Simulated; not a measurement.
Superlattices of relaxed bulk Cu (Fm-3m, 11.96 Å³/atom, gap on the mesh 0.00 eV) and Ni in the same structure; m/n counts planes of the exchanged element, first for Cu. Cell and atoms are relaxed, and the formation energy counts from both relaxed end members.

Computed with DFT PBE, scalar-relativistic, plane waves, PAW.

Cutoff 420 eV, Gaussian smearing of 0.10 eV, energies at zero smearing, symmetry of each start kept, collinear spin where a moment is listed.

| start | atoms | k mesh | formation energy (meV/atom) | volume (Å³/atom) | size of the moment (μB per cell) |
| --- | --- | --- | --- | --- | --- |
| 4/4 along [001] | 8 | 14×14×4 | 10.3 | 11.39 | 2.11 |
| 4/2 along [110] | 6 | 14×10×6 | 15.6 | 11.53 | 0.38 |
| 1/3 along [110] | 4 | 14×10×8 | 31.9 | 11.12 | 1.56 |
| 1/1 along [001] | 2 | 14×14×10 | 51.9 | 11.34 | 0.04 |

Zero in every row: gap on the mesh (eV).

Small energy differences in metals hang on the k mesh (about 10 mJ/m² or 1 to 2 meV/atom on the mesh of the relaxation).

Cost: 4 runs of about 58 core-minutes in all, on Arm Neoverse V1 (shared hosts).